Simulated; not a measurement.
# SiRu under changes of volume

One of the cells (12.399 Å³/atom); the others are scaled copies at fixed shape and fractional positions:

```
Ru Si
1.0
     2.91612    0.00000    0.00000
     0.00000    2.91612    0.00000
     0.00000    0.00000    2.91612
Ru Si
1 1
Direct
  0.00000 0.00000 0.00000
  0.50000 0.50000 0.50000
```

The cell comes from a database or a generator and needn't be the stable form of this composition.

* Program: an electronic-structure code
* Functional: PBE
* Potentials or basis: built-in PAW
* Cutoff: 420 eV (not typed: the program's choice for these potentials)
* k mesh: 9 × 9 × 9
* Occupations: fermi-dirac, width 0.05 eV
* Spin: no spin polarisation

```tsv
volume (Å³/atom)	energy over the lowest point (meV/atom)	pressure (GPa)
11.655	75.55	25.8
11.903	41.39	18.4
12.151	18.08	11.7
12.399	4.62	5.7
12.647	0.00	0.3
12.895	?	?
13.143	13.69	-8.8
```

Q: What does the run at 12.895 Å³/atom give?

A: Energy over the lowest point 3.29 meV/atom; pressure -4.5 GPa.

Worked out: A Birch-Murnaghan fit of order 3 (a polynomial in V^(-2/3)) to the other rows has its minimum at 12.66 Å³/atom with B0 = V·E''(V) = 260 GPa and B' = 4.4. It gives 3.27 meV/atom at 12.895 Å³/atom, against the run's 3.29, and -dE/dV = -4.5 GPa, against -4.5.

Energies are extrapolated to zero smearing.

Cost: 7 timed runs behind this (PBE single point; inputs of 2 atoms) took 0.7 to 1.1 s of wall time each (median 0.79 s), on one thread of Intel Xeon at 2.3 GHz. Launch command: `dft run input.yaml --threads 1 --pin off --max-ram 3584MiB --backend cpu --events-out ev --progress --plain --runs-dir out`. The hosts were shared, so the times are rough. The program was a development build.
